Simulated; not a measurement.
**TiRh: energy along a strain**

TiRh, P4/mmm, a = 2.988 Å, c = 3.350 Å (as given, not relaxed at this level: -6.7 GPa). The structure is a COD entry; whether it is the stable form wasn't checked. The program: PBEsol, PAW, 420 eV, Γ-centred 16×16×14 mesh on 2 atoms, Gaussian smearing 0.15 eV; no spin polarisation. Cell vectors (Å): 2.988 0.000 0.000; 0.000 2.988 0.000; 0.000 0.000 3.350. The cell is strained by x per cent times the pattern (0 0 0 0 1 0) in the order xx yy zz yz xz xy (engineering shears), with fractional coordinates held. y is the free energy over the start, V0 = 14.955 Å³/atom. Symmetry makes y even in x. Points with a strain past 8.5 % were computed too (4) and aren't used here.

| x (%) | y (meV/atom) |
| --- | --- |
| -7.50 | 12.97 |
| 0.00 | 0.00 |
| 1.87 | 0.79 |
| 3.75 | 3.17 |
| 5.62 | ? |

Task: Fit y = c2 x² + c4 x⁴ to the other rows, get the stiffness along the pattern, and predict the missing energy.

Result: Least squares on the rows shown. y = 0.2239 x² + 0.0001192 x⁴. The clamped-ion stiffness p·C·p = 2 × 2.239 eV × 160.2 / 14.955 Å³ = 48 GPa, which is C55 in these axes (second derivative at the start, which stands under stress). At x = 5.62 the fit asked for gives 7.19 meV/atom. The run gave 7.17 meV/atom, so the fit is 0.02 meV/atom too high, a small miss on the scale of the series.

Cost: 9 of the runs behind this (PBEsol single point; inputs of 2 atoms) needed 13 to 32 s of wall time each (median 24 s), on one thread of Arm Neoverse V1. Launch command: `dft run input.yaml --threads 1 --pin off --max-ram 2560MiB --backend cpu --events-out ev --progress --plain --runs-dir out`. The hosts were shared, so the times are rough. The program was a development build.
